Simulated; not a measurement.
YSb:

```
Sb Y
1.0
     0.00000    3.09500    3.09500
     3.09500    0.00000    3.09500
     3.09500    3.09500    0.00000
Sb Y
1 1
Direct
  0.00000 0.00000 0.00000
  0.50000 0.50000 0.50000
```

* Program: an electronic-structure code
* Task: relaxation of cell and atoms
* Functional: RPBE
* Dispersion: D3(BJ)
* Potentials or basis: built-in PAW
* Cutoff: 420 eV (not typed: the program's choice for these potentials)
* k mesh: 8 × 8 × 8
* Occupations: fermi-dirac, width 0.05 eV
* Spin: no spin polarisation

At the start: volume 29.65 Å³/atom.

Task: Where does the relaxation end?

Result: It ends after 6 steps and the volume is 23.20 Å³/atom (-21.8 %); space group Fm-3m (No. 225, to 0.05 Å).

Step by step:
```
step  energy change (eV)  largest force (eV/Å)  volume (Å³)
   1              0.0000                0.0000        59.29
   2             -0.6324                0.0000        51.04
   3             -0.7307                0.0000        44.38
   4             -0.7587                0.0000        46.67
   5             -0.7593                0.0000        46.39
   6             -0.7578                0.0000        46.39
```

Final structure:
```cif
data_structure
_symmetry_space_group_name_H-M 'P 1'
_symmetry_Int_Tables_number 1
_cell_length_a 4.0332
_cell_length_b 4.0332
_cell_length_c 4.0332
_cell_angle_alpha 60.000
_cell_angle_beta 60.000
_cell_angle_gamma 60.000
_cell_volume 46.39
loop_
_atom_site_label
_atom_site_type_symbol
_atom_site_fract_x
_atom_site_fract_y
_atom_site_fract_z
_atom_site_occupancy
Sb1 Sb 0.00000 0.00000 0.00000 1
Y1 Y 0.50000 0.50000 0.50000 1
```

Caveat: the volume moved by over 15 %; the plane-wave basis is chosen anew once the cell has moved, so the energies of steps on either side of that aren't comparable; the volume moved by -22 % from the deposited cell, more than functionals usually miss; the PAW data sets come from PBE, with cores solved anew for the run's functional, which leaves a small shift of forces and pressure.

Run time: the RPBE+D3(BJ) cell relaxation behind this (2 atoms in its input) took 1.9 s of wall time on 2 threads of AMD EPYC 9R45 (Zen 5), with a peak memory of 0.41 GiB. Launch command: `dft run input.yaml --threads 2 --pin off --max-ram 5632MiB --backend cpu --events-out ev --progress --plain --runs-dir out`. The host was shared, so the time is rough. The program was a development build.
